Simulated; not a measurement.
A sound run on ThCo (Cmcm), total moment held at 1 μB (DFT, PBE, PAW with the program's default frozen-core files, scalar-relativistic):

```yaml
crystal:
  lattice:
    - [1.87, -5.44, 0.0]
    - [1.87, 5.44, 0.0]
    - [0.0, 0.0, 4.16]
  atoms:
    - { symbol: Th, position: [0.864, 0.136, 0.25] }
    - { symbol: Th, position: [0.136, 0.864, 0.75] }
    - { symbol: Co, position: [0.584, 0.416, 0.25], spin: 0.5 }
    - { symbol: Co, position: [0.416, 0.584, 0.75], spin: 0.5 }
magnetization:
  spin_polarized: true
  initial_magnetization: 1.0
  spin_locking: { lock_magnetization: hard }
kpoints:
  mp_grid: { grid: [8, 8, 7] }
scf:
  occupations: { method: fermi_dirac, width: 0.05 }
  lower_state_search: "off"
hamiltonian:
  xc: pbe
  pseudopotentials: { kind: paw }
output:
  forces: true
  stress: true
  eigenvalues: true
```

It converged in 15 iterations. Site moments (μB): Th1 0.07, Th2 0.07, Co3 0.29, Co4 0.29. Cell moment 1.00 μB. Pressure -1.76 GPa.

The input is then changed, output keys apart:

```diff
-  xc: pbe
+  xc: lda
+  dispersion: d3bjatm
```

How does the run end?

Self-consistency was reached. Free energy -35873.0859 eV against -36720.8295 eV (not comparable, since the functional, the files or the filling changed), cell moment 1.00 μB, pressure -12.58 GPa.
```
Warning: the engine holds no damping parameters fitted to this dispersion correction and functional, so the run takes those fitted to pbe (hamiltonian.dispersion, under Limitations)
Warning: output.stress: scf.convergence.dr2_threshold = 1e-7 eV (the SCF's general default) is looser than the 4e-10 eV advised for a printed stress (1e-10 eV for each atom of the cell: 4). What an SCF threshold leaves in a stress goes as its square root, and in the free energy as the threshold itself, and one threshold admits the most on a small cell: of the crystals measured, under no hybrid fun …
Engine: dft
Pseudopotentials: kind: paw
Pseudopotential: Th, paw, valence charge 12, recommended cutoff 420 eV (normal), Th.paw
Pseudopotential: Co, paw, valence charge 17, recommended cutoff 420 eV (normal), Co.paw
Functional definition: SPW92
  exchange = slater_x
  correlation = pw_c
Crystal: 4 atoms, lattice volume = 84.638 Å³
Basis set: ecut = 420 eV, 1649 PW (Γ)
Bands: 36, of which v1, the nominal top of the filled ones, is band 29 counted from 1 (28 counted from 0)
Symmetry: 8 space group operations
Space group: Cmcm (ITA 63), of the structure as read, at distance tolerance 4.4e-5 Å
Magnetic group: BNS 63.457 (UNI 555), of the structure as read, at distance tolerance 4.4e-5 Å
[...]
  atom   1  Th     0.00000000    -0.40808767     0.00000000
  atom   2  Th     0.00000000     0.40808767     0.00000000
  atom   3  Co     0.00000000    -0.22473900     0.00000000
  atom   4  Co     0.00000000     0.22473900     0.00000000
  max |Σ_I F_I| component: 5.55e-17 eV/Å
--- Stress (GPa, compression-positive) ---
      -12.674810       0.000000       0.000000
        0.000000     -11.325886       0.000000
        0.000000       0.000000     -13.745766
  P = ⅓ Tr σ = -12.5822 GPa (-125.822 kbar)
--- Band table (eV; the first three rows and the last of 168) ---
  k-point 0 ↑: bands = ["-77.4718", "-77.4671", "-41.2204", "-41.2055", "-41.1905", "-41.1836", "-41.1589", "-41.1535", "-22.9143", "-22.7556", "-1.5967", "-1.0348", "-0.4656", "-0.3022", "-0.2755", "-0.1383", "10.2623", "12.3334", "13.1751", "13.2896", "13.6157", "13.9914", "14.4811", "14.6916", "14.7370", "15.2862", "15.3212", "15.3321", "16.7883", "17.5122", "17.6365", "17.8672", "18.0254", "18 …
  k-point 1 ↑: bands = ["-77.4715", "-77.4674", "-41.2203", "-41.2074", "-41.1891", "-41.1834", "-41.1586", "-41.1538", "-22.9039", "-22.7608", "-1.5278", "-1.0874", "-0.4558", "-0.4414", "-0.2845", "-0.2117", "10.6284", "12.6044", "13.1327", "13.4593", "13.9010", "14.0792", "14.4671", "14.7719", "14.8511", "15.1040", "15.2625", "15.2806", "16.6689", "17.4878", "17.6159", "17.6488", "17.8647", "18 …
  k-point 2 ↑: bands = ["-77.4709", "-77.4680", "-41.2197", "-41.2113", "-41.1865", "-41.1831", "-41.1579", "-41.1545", "-22.8760", "-22.7768", "-1.3327", "-1.1828", "-0.7541", "-0.4284", "-0.4183", "-0.3099", "11.5593", "13.0282", "13.3706", "13.8931", "14.3361", "14.3362", "14.5332", "14.5698", "15.0837", "15.1263", "15.1399", "15.1995", "16.2416", "17.0700", "17.1353", "17.4493", "17.7077", "17 …
  k-point 83 ↓: bands = ["-77.2002", "-77.1992", "-40.9486", "-40.9434", "-40.9203", "-40.9191", "-40.9016", "-40.8983", "-22.7803", "-22.7756", "-1.6256", "-1.5938", "-0.3626", "-0.2645", "-0.2046", "-0.1868", "12.9330", "13.1602", "14.0269", "14.1950", "14.5293", "14.5515", "14.6167", "14.7411", "14.9920", "15.2210", "15.2395", "15.4901", "16.1809", "16.3581", "17.7181", "17.7874", "17.9855", "1 …
```

Time and hardware: of two timed runs behind this (inputs of 4 atoms), the shorter took 28 s of wall time and the longer 39 s, on 2 threads of Arm Neoverse V1. Launch command: `dft run input.yaml --threads 2 --pin off --max-ram 6144MiB --backend cpu --events-out ev --progress --plain --runs-dir out`. The hosts were shared, and the program was a development build.
